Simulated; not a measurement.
HfCo (Pm-3m): the volume from the results

```
CELL_PARAMETERS angstrom
3.16400 0.00000 0.00000
0.00000 3.16400 0.00000
0.00000 0.00000 3.16400
ATOMIC_POSITIONS crystal
Hf 0.50000 0.50000 0.50000
Co 0.00000 0.00000 0.00000
```

The reference geometry is a structure as deposited in COD; nothing is relaxed.

Functional, mesh and filling: PBE, 9×9×9 k mesh, Fermi–Dirac smearing of 0.05 eV. PAW means the program on its default frozen-core files. Site moments are integrated in spheres about the atoms. Start moments (μB): Co2 2.

The cell is scaled evenly, and every run starts from the same moments. Some of the runs:

```csv
V/V₀,cell moment (μB),largest site moment (μB),F − F(V₀) (meV/atom),pressure (GPa)
1,0.91,1.06,0,0.7
1.04,0.93,1.12,8,-4.8
1.1,0.95,1.21,58,-11.4
```

**Question.** Another run of the series gave cell moment (μB) = 0.00, largest site moment (μB) = 0.00, F − F(V₀) (meV/atom) = 1736, pressure (GPa) = 148.1. At which V/V₀ was it made?
A. 0.96
B. 0.74
C. 0.92
D. 1.25
E. 0.66
F. 0.86
G. 0.8

**Answer.** E. V/V₀ = 0.66.

**Question.** Another run of the series gave cell moment (μB) = 0.24, largest site moment (μB) = 0.23, F − F(V₀) (meV/atom) = 837, pressure (GPa) = 84.8. At which V/V₀ was it made?
A. 0.8
B. 1.25
C. 0.86
D. 0.74
E. 0.66
F. 0.96
G. 0.92

**Answer.** D. V/V₀ = 0.74.

The whole series:

| V/V₀ | cell moment (μB) | largest site moment (μB) | F − F(V₀) (meV/atom) | pressure (GPa) |
| --- | --- | --- | --- | --- |
| 0.66 | 0.00 | 0.00 | 1736 | 148.1 |
| 0.74 | 0.24 | 0.23 | 837 | 84.8 |
| 0.8 | 0.34 | 0.34 | 432 | 53.5 |
| 0.86 | 0.35 | 0.38 | 185 | 30.8 |
| 0.92 | 0.33 | 0.40 | 54 | 14.2 |
| 0.96 | 0.83 | 0.93 | 16 | 7.2 |
| 1 | 0.91 | 1.06 | 0 | 0.7 |
| 1.04 | 0.93 | 1.12 | 8 | -4.8 |
| 1.1 | 0.95 | 1.21 | 58 | -11.4 |
| 1.25 | 0.98 | 1.38 | 308 | -21.1 |

Under strong compression frozen cores are worth checking against an all-electron run. Spin–orbit coupling is left out although heavy atoms are present. None of this fixes the real material's magnetic order: only patterns that fit the cell were computed, at zero temperature, with a functional that can overstate moments.

Timing: 10 timed runs behind this (inputs of 2 atoms) took 5.3 to 8.1 s of wall time each (median 7.1 s), on one thread of Arm Neoverse V1. Launch command: `dft run input.yaml --threads 1 --pin off --max-ram 3072MiB --backend cpu --events-out ev --progress --plain --runs-dir out`. The hosts were shared with other jobs. The program was a development build.
